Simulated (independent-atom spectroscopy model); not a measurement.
# Photoelectron survey of AgP₂

Material: AgP₂, density 5.01 g/cm³ (from a cell in the Crystallography Open Database). Simulated survey. Each area is atoms × Dirac-Hartree-Slater cross section × dipole angular factor (unpolarised light) × TPP-2M mean free path, with flat transmission and tabulated elemental binding energies, so there are no chemical shifts. The TPP-2M gap parameter is set to 0, which shortens the paths if the solid is an insulator. The tabulated P 2p energy lies about 5 eV above that of elemental phosphorus, near the values of phosphates. At this photon energy non-dipole terms are ignored and TPP-2M is extrapolated. Listed are full shells bound by more than 14 eV, with kinetic energy above 150 eV and area above 1 % of the strongest (a doublet is listed only if both partners pass the cuts on binding and kinetic energy, and then whole if its stronger partner passes 1 %); Auger lines and the 2s levels of N, O and F are left out, and shallow levels are bands in real solids.

Conditions: photon energy 9251.7 eV, 60° between source and analyser.

```
binding energy (eV)  assignment  relative intensity
               58.3    Ag 4p3/2                 3.7
               63.7    Ag 4p1/2                 2.1
               97.0       Ag 4s                 4.1
              189.3        P 2s                 5.1
              368.3    Ag 3d5/2                 4.0
              374.0    Ag 3d3/2                 2.9
              573.0    Ag 3p3/2                21.6
              603.8    Ag 3p1/2                12.4
              719.0       Ag 3s                20.2
             2145.5        P 1s                63.0
             3351.0    Ag 2p3/2               100.0
             3524.0    Ag 2p1/2                56.5
             3806.0       Ag 2s                71.7
```

Question: How do the shares of the listed intensity compare with the atomic fractions?

Answer: Ag: 81.5 % of the intensity, 33.3 % of the atoms; P: 18.5 % of the intensity, 66.7 % of the atoms. Subshell cross sections and mean free paths differ from peak to peak.
